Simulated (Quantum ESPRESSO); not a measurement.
Te2Pd (Merenskyite):

```
Te Pd
1.0
     4.03650    0.00000    0.00000
    -2.01825    3.49571    0.00000
     0.00000    0.00000    5.12620
Te Pd
2 1
Direct
  0.66667 0.33333 0.75000
  0.33333 0.66667 0.25000
  0.00000 0.00000 0.00000
```

```yaml
Program: Quantum ESPRESSO 7.5
Task: phonons
Functional: PBE
Potentials_or_basis: GBRV 1.5 PBE
Cutoff: 612 eV
Density_cutoff: 4898 eV
k_mesh: 8 × 8 × 5
Occupations: gaussian, width 0.2 eV
Spin: no spin polarisation
Mixing_beta: 0.5
Most_SCF_iterations: 120
SCF_threshold: 6e-10 Ry
```

The cell and the atoms were relaxed first, to 25.36 Å³/atom (a = 4.114 Å, b = 4.114 Å, c = 5.191 Å, α = 90.00°, β = 90.00°, γ = 120.00°), and the response was taken there.

```xyz
3
Lattice="4.1140 0.0000 0.0000 -2.0570 3.5629 0.0000 0.0000 0.0000 5.1905" Properties=species:S:1:pos:R:3 pbc="T T T"
Te    2.0570    1.1876    3.8121
Te    0.0000    2.3752    1.3784
Pd    0.0000    0.0000    0.0000
```

Q: Where do the zone-centre optical modes lie?

A: Eg at 68 cm⁻¹ (Raman); A1g at 122 cm⁻¹ (Raman); A2u at 165 cm⁻¹ (IR); Eu at 176 cm⁻¹ (IR).

Optical modes at Γ, degenerate ones joined:
```csv
cm⁻¹,components,symmetry,active in
68,2,Eg,Raman
122,1,A1g,Raman
165,1,A2u,IR
176,2,Eu,IR
```

Caveat: the mesh is thin for the phonons of a metal; the layers were relaxed without a dispersion term, so their spacing and the soft interlayer modes are unreliable.

Time and hardware: the PBE phonon run behind this needed 31 min (wall time) on one thread of Arm Neoverse V1. The host was shared with other jobs.
